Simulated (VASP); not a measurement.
A run of VASP 6.6.1:

INCAR

```
SYSTEM = MgZn2O3
  PREC = Accurate
  ENCUT = 520
  EDIFF = 1E-6
  ISMEAR = 0
  SIGMA = 0.1
  LREAL = Auto
  LASPH = .True.
  NELM = 100
  ALGO = Fast
  ISIF = 2
  LWAVE = .False.
  LCHARG = .True.
  GGA = PE
  LELF = .True.
  LVHAR = .True.
  ISYM = 0
  NBANDS = 81
```

KPOINTS

```
Automatic mesh
0
Gamma
  3 3 2
  0 0 0.5
```

The input POSCAR:

```
MgZn2O3
1.0
    0.0000000000     -5.2872565738      0.0000000000
   -4.5788985093      2.6436282869      0.0000000000
    0.0000000000      0.0000000000     -7.4520430000
Mg Zn O
3 6 9
Direct
    0.6666666667      0.3333333333      0.0000000000
    0.3333333333      0.6666666667      0.0000000000
    0.0000000000      0.0000000000      0.0000000000
    0.3333333333      0.3333333333      0.3315840000
    0.0000000000      0.6666666667      0.3315840000
    0.6666666667      1.0000000000      0.3315840000
    0.3333333333      0.0000000000      0.6684160000
    0.0000000000      0.3333333333      0.6684160000
    0.6666666667      0.6666666667      0.6684160000
    0.3333333333      0.3333333333      0.8393000000
    0.0000000000      0.6666666667      0.8393000000
    0.6666666667      1.0000000000      0.8393000000
    0.3333333333      0.0000000000      0.1607000000
    0.0000000000      0.3333333333      0.1607000000
    0.6666666667      0.6666666667      0.1607000000
    0.6666666667      0.3333333333      0.5000000000
    0.3333333333      0.6666666667      0.5000000000
    0.0000000000      0.0000000000      0.5000000000
```

Potentials or basis: VASP PAW PBE potentials, release 64 (Mg, Zn, O).

Launch:

```sh
$ cat potpaw_PBE.64/Mg/POTCAR potpaw_PBE.64/Zn/POTCAR potpaw_PBE.64/O/POTCAR > POTCAR
$ mpirun -np 1 vasp_std > vasp.out
```

Hardware: 1 thread of Intel(R) Xeon(R) Platinum 8488C (Sapphire Rapids), with other jobs on the host.

Question: Estimate the wall time of this run.

Answer: It took 3.6 min on 1 thread of Intel(R) Xeon(R) Platinum 8488C (Sapphire Rapids), on a shared host, peak memory 0.33 GiB. Counts: scf iterations 18, k points 9.
